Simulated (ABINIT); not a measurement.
Input of an ABINIT 10.8.3 (patched build) run:

File run.abi:

```
# Datasets: one volume each
ndtset 7
getwfk -1
scalecart1 3*0.9795861087
scalecart2 3*0.9864848297
scalecart3 3*0.9932883884
scalecart4 3*1.0000000000
scalecart5 3*1.0066227096
scalecart6 3*1.0131594038
scalecart7 3*1.0196128224

# Pseudopotentials
pp_dirpath "./"
pseudos "Ga.LDA_PW-JTH.xml, N.LDA_PW-JTH.xml"

# Structure
acell 3.0196782959 3.0196782959 3.0196782959 Angstrom
rprim
     0.0000000000     0.7071067812     0.7071067812
     0.7071067812     0.0000000000     0.7071067812
     0.7071067812     0.7071067812     0.0000000000
ntypat 2
znucl 31 7
natom 2
typat 1 2
xred
     0.0000000000     0.0000000000     0.0000000000
     0.5000000000     0.5000000000     0.5000000000

# Plane-wave basis
ecut 26.0
pawecutdg 48.0

# k points
kptopt 1
ngkpt 11 11 11
nshiftk 1
shiftk 0.0 0.0 0.0

# Exchange and correlation
ixc 7

# Bands and occupations
nband 13
occopt 3
tsmear 0.05 eV

# SCF cycle
nstep 100
tolvrs 1.0e-9

# Output
iomode 3
prtwf 1
prtden 0
prteig 0
prtebands 0
```

Potentials or basis: JTH PAW LDA v2.0.

Run with:

```bash
$ abinit run.abi > log 2>&1
```

(1) Predict the bulk modulus.

(2) Predict the equilibrium volume.

Answers

(1) 254 GPa (rough).

(2) 9.16 Å³/atom (rough: see the caveat).

Caveat: pressures at fixed basis lie under the slope of the energies; the minimum lies near or beyond the end of the volumes run.

Run time: the LDA equation of state behind this (2 atoms in its input) took 99 s (wall time) on one thread of Arm Neoverse V2. The host was shared with other jobs, which can slow a run.
